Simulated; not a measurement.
## What a change of settings does to a run on ZnPt

The cell is the one relaxed in the Materials Project (mp-894), not relaxed further here; entries there can be hypothetical.

First run: DFT, r2SCAN, all-electron LAPW, scalar-relativistic.

Command: `dft run input.yaml --threads 1 --pin off --max-ram 2048MiB --backend cpu --events-out ev --progress --plain --runs-dir out` The run took 98 s on 1 thread of Arm Neoverse V1, on a shared host, peak memory 0.79 GiB.

```yaml
crystal:
  lattice:
    - [2.8508629653, 0.0, 0.0]
    - [0.0, 2.8508629653, 0.0]
    - [0.0, 0.0, 3.49456488]
  atoms:
    - { symbol: Zn, position: [0.5, 0.5, 0.5] }
    - { symbol: Pt, position: [0.0, 0.0, 0.0] }
kpoints:
  mp_grid: { grid: [12, 12, 9] }
  band_path:
    path:
      - [0.0, 0.0, 0.0]
      - [0.0, 0.5, 0.0]
      - [0.5, 0.5, 0.0]
      - [0.0, 0.0, 0.0]
      - [0.0, 0.0, 0.5]
      - [0.0, 0.5, 0.5]
      - [0.5, 0.5, 0.5]
      - [0.0, 0.0, 0.5]
      - [0.0, 0.5, 0.0]
    npoints: 14
scf:
  occupations: { method: fermi_dirac, width: 0.05 }
hamiltonian:
  xc: r2scan
  pseudopotentials: { kind: all_electron, lapw: { basis_error: 0.0005 } }
output:
  forces: true
  stress: true
  eigenvalues: true
  fatbands: true
  populations: true
  dos: { projected: true, de: 0.2, e_range: [-14, 8] }
```

Result: converged; pressure -0.68 GPa; no gap on the k mesh; 11 SCF iterations.

Spin–orbit coupling is left out, though it moves levels of the heavy atoms by tenths of an eV or more.

The input is then changed:

```diff
@@ -8,5 +8,5 @@
     - { symbol: Pt, position: [0.0, 0.0, 0.0] }
 kpoints:
-  mp_grid: { grid: [12, 12, 9] }
+  mp_grid: { grid: [12, 12, 9], shift: [0.5, 0.5, 0.5] }
   band_path:
     path:
@@ -30,6 +30,4 @@
   stress: true
   eigenvalues: true
-  fatbands: true
   populations: true
-  dos: { projected: true, de: 0.2, e_range: [-14, 8] }
```

Question: What does the second run give?

Answer: It converged; energy at zero smearing +4.2 meV/atom from the first run; pressure -0.62 GPa; no gap on the k mesh; 12 SCF iterations.

The results part of its log:

```
SCF 1 converged in 12 iterations: F = -549897.663685 eV  dr2 = 1.00e-8
NSCF: frozen V_eff on 113 k-points
SCF converged after 12 iterations
Free energy (F): -549897.663685 eV
Harris-Foulkes:  -549897.663685 eV  (|F-HF|=1.08e-8)
Internal energy: -549897.659521 eV  (E = F + TS)
E sigma→0 (E₀):  -549897.661603 eV
Entropy (-TS):   -0.004164 eV (-2.082 meV/atom)
Fermi energy:    22.492054 eV
--- Per-component energies (eV) ---
  E_band       = -4027.379175
  E_kinetic    = 618649.734046
  E_xc         = -11715.048091
  E_electrostatic = -1156832.345477  (all electrons and nuclei)
  E_smearing   = -0.004164  (= −TS)
  E_closure    = 0.000000  (closes the sum)
  Σ components = -549897.663685   (vs F -549897.663685, Δ=0.00e0)
  Basis errors (estimates in eV, not in F): energy 2.7e-4 per atom: plane waves 2.4e-4 (1.6e-4 summed), levels above the bands 2.5e-153, relativity 1.0e-6, radial functions 2.4e-5, core shells 2.3e-7; eigenvalues (radial functions only) 4.0e-6; not estimated: angular momenta, meshes, grids; target (lapw.basis_error) 5.0e-4; muffin-tin radii Zn 1.303 Å, Pt 1.364 Å
--- Forces (eV/Å), atoms counted from 1 ---
  atom   1  Zn    -0.00000000    -0.00000000     0.00000000
  atom   2  Pt     0.00000000     0.00000000     0.00000000
  max |Σ_I F_I| component: 1.06e-30 eV/Å
--- Stress (GPa, compression-positive) ---
       -0.414007      -0.000000      -0.000000
       -0.000000      -0.414007      -0.000000
       -0.000000      -0.000000      -1.017460
  P = ⅓ Tr σ = -0.6152 GPa (-6.152 kbar)
--- Band table (eV; the first three rows and the last of 105) ---
  k-point 0: bands = ["-285.1503", "-285.1471", "-285.1422", "-285.1422", "-285.1009", "-107.6726", "-77.8574", "-60.2165", "-60.2165", "-60.1911", "-45.0593", "-45.0544", "-45.0544", "-45.0498", "-45.0261", "-45.0247", "-45.0247", "-31.4914", "-31.4100", "-31.4098", "11.7887", "14.4589", "14.4991", "15.2620", "15.2802", "15.4978", "17.6821", "18.2621", "20.6571", "20.7899", "21.3406", "25.0951", "31.0804", "31.2879", "32.6779", "38.2188", "39.2382", "40.8322"]
  k-point 1: bands = ["-285.1503", "-285.1471", "-285.1422", "-285.1422", "-285.1009", "-107.6726", "-77.8574", "-60.2164", "-60.2164", "-60.1912", "-45.0593", "-45.0543", "-45.0543", "-45.0498", "-45.0261", "-45.0247", "-45.0247", "-31.4958", "-31.4098", "-31.4096", "12.1640", "14.5459", "14.5624", "15.2850", "15.3006", "15.5084", "17.6147", "18.1279", "20.4297", "20.5635", "21.3348", "23.6050", "31.8739", "31.9723", "34.6681", "37.2136", "39.0869", "41.9390"]
  k-point 2: bands = ["-285.1503", "-285.1471", "-285.1422", "-285.1422", "-285.1009", "-107.6726", "-77.8573", "-60.2164", "-60.2164", "-60.1913", "-45.0593", "-45.0543", "-45.0543", "-45.0498", "-45.0261", "-45.0247", "-45.0247", "-31.5024", "-31.4095", "-31.4093", "12.8785", "14.6660", "14.6795", "15.3222", "15.3376", "15.5226", "17.5053", "17.7409", "20.1384", "20.2396", "21.3168", "21.9867", "33.1200", "33.1634", "36.3816", "37.2532", "39.0014", "40.2768"]
  k-point 104: bands = ["-285.1503", "-285.1471", "-285.1422", "-285.1422", "-285.1009", "-107.6717", "-77.8405", "-60.2237", "-60.2237", "-60.1903", "-45.0583", "-45.0558", "-45.0558", "-45.0493", "-45.0264", "-45.0243", "-45.0243", "-31.5869", "-31.5868", "-31.4715", "14.8042", "14.9745", "14.9922", "15.5713", "15.7324", "16.5595", "17.0304", "17.1591", "21.0650", "22.5275", "25.8270", "26.9118", "27.6677", "28.1024", "30.0027", "30.7111", "30.7420", "33.2534"]
--- Löwdin populations: 2 sites ---
  site symbol       q [e]
     0     Zn     29.0584
     1     Pt     78.4627
  spilling = 0.004435 (of n_electrons = 108.000000)
```
